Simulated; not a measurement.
## How far is PAW off for YNi$_{2}$?

```
Y Ni
1.0
     0.00000    3.58500    3.58500
     3.58500    0.00000    3.58500
     3.58500    3.58500    0.00000
Y Ni
2 4
Cartesian
  3.5850 3.5850 3.5850
  5.3775 5.3775 5.3775
  0.8962 0.8962 0.8962
  0.8962 2.6888 2.6888
  2.6887 2.6887 0.8962
  2.6888 0.8962 2.6887
```

Atoms are numbered in the order listed.

The cell is COD entry 1538660, as deposited and not checked against the literature; nothing was relaxed.

Methods: DFT, PBE, PAW with the program's default frozen-core files, scalar-relativistic; DFT, PBE, all-electron PAW with datasets made for the crystal, scalar-relativistic; DFT, PBE, all-electron LAPW, scalar-relativistic.

For PAW: a Γ-centred 8×8×8 k mesh, Fermi–Dirac smearing of 0.08 eV, cutoff 420 eV, spin-polarised from start moments Ni3 1.5, Ni4 1.5, Ni5 1.5, Ni6 1.5 μB (the moments died away, and the run ended non-magnetic). The crystal-made all-electron datasets (AE datasets) take a cutoff of 300 eV at this cell. LAPW targets a basis error of 0.5 meV/atom. The runs share mesh, smearing and spin set-up. Plane-wave (PAW) pressures include the program's estimate of the Pulay term.

Stress and pressure are positive in compression.

Spin–orbit coupling is left out, which moves gradients at and beside heavy atoms by some per cent and at worst by a factor of two.

In a metal, gradients converge slowly with the k mesh: the values move by tens of per cent from one mesh to another, at times in sign, so only the comparison on one mesh counts.

Levels count from the Fermi level.

```tsv
quantity	PAW	AE datasets	LAPW
pressure (GPa)	0.95	0.93	0.93
highest filled level at W (eV)	-0.105	-0.105	-0.105
lowest empty level at W (eV)	1.356	1.356	1.356
highest filled level at Γ (eV)	-0.085	-0.084	-0.084
lowest empty level at Γ (eV)	0.654	0.652	0.652
highest filled level at X (eV)	-0.062	-0.062	-0.062
lowest empty level at X (eV)	1.272	1.273	1.273
field gradient Vzz at Ni3 (10²¹ V/m²)	-2.78	-2.74	–
```

PAW's pressure differs from the LAPW value by +0.03 GPa. Datasets made for the crystal and LAPW share parts of one code, so their agreement isn't an independent check.

Run times: 3 timed runs behind this (inputs of 6 atoms) needed 35 s to 2.5 min of wall time each, on 2 threads (processor not recorded). The program was a development build.
